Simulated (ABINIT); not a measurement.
**SrFeO3 in ABINIT: convergence with cutoff**

SrFeO3:

```xyz
5
Lattice="3.8288 0.0000 0.0000 0.0000 3.8288 0.0000 0.0000 0.0000 3.8288" Properties=species:S:1:pos:R:3 pbc="T T T"
Sr    0.0000    0.0000    0.0000
Fe    1.9144    1.9144    1.9144
O     1.9144    1.9144    0.0000
O     1.9144    0.0000    1.9144
O     0.0000    1.9144    1.9144
```

The cell is a database's computed one.

```yaml
Program: ABINIT 10.8.3 (patched build)
Task: single point
Functional: PBE
Potentials_or_basis: JTH PAW PBE v2.0
Cutoff: 286 eV
k_mesh: 5 × 5 × 5
Occupations: gaussian, width 0.05 eV
Spin: collinear spin, ferromagnetic start
Starting_moments: "[0.0, 3.0, 0.0, 0.0, 0.0] μB"
```

These are the settings of the first run; the series varies cutoff, with any setting tied to it.

Hardware: 1 thread of Arm Neoverse V1 (shared host).

| cutoff | energy less the tightest run, at zero smearing (meV/atom) | SCF cycles | CPU time (s) | peak memory (GiB) |
| --- | --- | --- | --- | --- |
| 10.5 Ha | 1941.82 | 28 | 52 | 0.17 |
| 13 Ha | 515.01 | 25 | 52 | 0.17 |
| 15.5 Ha | 152.20 | 26 | 64 | 0.18 |
| 18 Ha | 55.40 | 26 | 77 | 0.18 |
| 22 Ha | 24.59 | 25 | 89 | 0.19 |
| 26 Ha | 16.92 | 26 | 130 | 0.2 |
| 30 Ha | 7.90 | 27 | 150 | 0.21 |
| 35 Ha | 1.23 | 38 | 250 | 0.23 |
| 41.5 Ha | 0.00 | 26 | 220 | 0.25 |

Not settled before the last step: the energy (to 1 meV/atom). The tightest run that finished is the yardstick and may itself not be fully converged.

Caveat, for the tightest run too: a cell with one magnetic atom can't hold antiferromagnetic order, which such compounds often take.
